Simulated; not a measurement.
Method: DFT PBE, scalar-relativistic, plane waves, PAW. All cells share a 420 eV cutoff and Γ-centred k meshes spaced at most about 0.3 Å⁻¹ (about 0.25 or finer for metals, 2π included). No spin polarisation.

Each guess is relaxed in cell and atoms at zero pressure, on a coarse mesh first where it starts far from rest and then on a converged one. The steps can't lower the symmetry of the start, but it can rise. Energies are static (0 K, no zero-point motion).

Two unrelaxed guesses for LuSb:

A.

```
Lu Sb
1.0
     3.74705    0.00000    0.00000
     0.00000    3.74705    0.00000
     0.00000    0.00000    3.88939
Lu Sb
1 1
Direct
  0.50000 0.50000 0.50000
  0.00000 0.00000 0.00000
```

B.

```
Lu Sb
1.0
     4.17549    0.00000    0.00000
     0.00000    4.17549    0.00000
     0.00000    0.00000    6.11048
Lu Sb
2 2
Direct
  0.00000 0.00000 0.00000
  0.50000 0.50000 0.00000
  0.00000 0.50000 0.26526
  0.50000 0.00000 0.73474
```

Problem. Do they relax into the same structure? If not, which is lower?

Solution. No. B ends lower, by 48 meV/atom. A: P4/mmm at 27.3 Å³/atom → Pm-3m (caesium chloride type) at 26.1 Å³/atom; B: P4/nmm at 26.6 Å³/atom → P4/nmm at 26.3 Å³/atom. Counting Sb atoms around Lu (those within 1.25 times the shortest such distance or 1.15 times the sum of covalent radii; a plus sign parts nearer from farther groups), the end of A has Lu 8 and the end of B has Lu 4+4. End of A. Conventional cell: a = 3.739 Å. Around Lu lie 8 Sb at 3.24 Å and 6 Lu at 3.74 Å; around Sb lie 8 Lu at 3.24 Å and 6 Sb at 3.74 Å. End of B. Conventional cell: a = 5.551 Å, c = 3.412 Å. Lu has 4 Sb at 3.09 Å, 2 Lu at 3.41 Å, 4 Sb at 3.46 Å and 4 Lu at 3.93 Å; Sb has 4 Lu at 3.09 Å, 2 Sb at 3.41 Å, 4 Lu at 3.46 Å and 4 Sb at 3.99 Å.

Ends held by symmetry can be saddle points. Neither end is the lowest form computed: that has the rock salt type, space group Fm-3m (No. 225), is reached from a Materials Project cell and lies 296 meV/atom below the better end. These runs have no spin–orbit coupling, which can matter for Sb. Some types were kept out of the candidates beforehand, so the set may lack a known form.
